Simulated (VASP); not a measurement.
HfSb2, 6 atoms in the cell. It takes space group P4/nmm (No. 129, tetragonal). The conventional cell has a = 4.123 Å, b = 4.123 Å, c = 8.534 Å, α = 90.00°, β = 90.00°, γ = 90.00°. Hf (site symmetry 4mm) has 9 Sb at 3.01 to 3.08 Å as nearest neighbours. Sb (site symmetry -4m2) has 4 Sb at 2.92 Å and 4 Hf at 3.06 Å as nearest neighbours. Around Sb (site symmetry 4mm) lie 5 Hf at 3.01 to 3.08 Å. The cell comes from a database or a generator and needn't be the stable form of this composition.

| Property | Result |
| --- | --- |
| Program | VASP 6.6.1 |
| Task | relaxation of cell and atoms |
| Functional | SCAN |
| Potentials or basis | VASP PAW PBE potentials, release 64 (Hf_pv, Sb) |
| Cutoff | 600 eV |
| k mesh | 7 × 7 × 3 |
| Occupations | gaussian, width 0.05 eV |
| Spin | no spin polarisation |
| Further INCAR settings | ALGO = Normal; EDIFF = 1e-06; IBRION = 2; EDIFFG = -0.005; NSW = 40; ISIF = 3 |

Potentials or basis: VASP PAW PBE potentials, release 64 (Hf_pv, Sb).

The run is started by

```bash
$ cat potpaw_PBE.64/Hf_pv/POTCAR potpaw_PBE.64/Sb/POTCAR > POTCAR
$ mpirun -np 1 vasp_std > vasp.out
```

Hardware: 1 thread of Intel(R) Xeon(R) 6975P-C (Granite Rapids) (shared host).

**Question.** Estimate the wall time of this run.

**Answer.** Wall time 21 min on 1 thread of Intel(R) Xeon(R) 6975P-C (Granite Rapids) (shared host), peak memory 0.38 GiB. Counts: scf iterations 114, k points 20, ion steps 13.
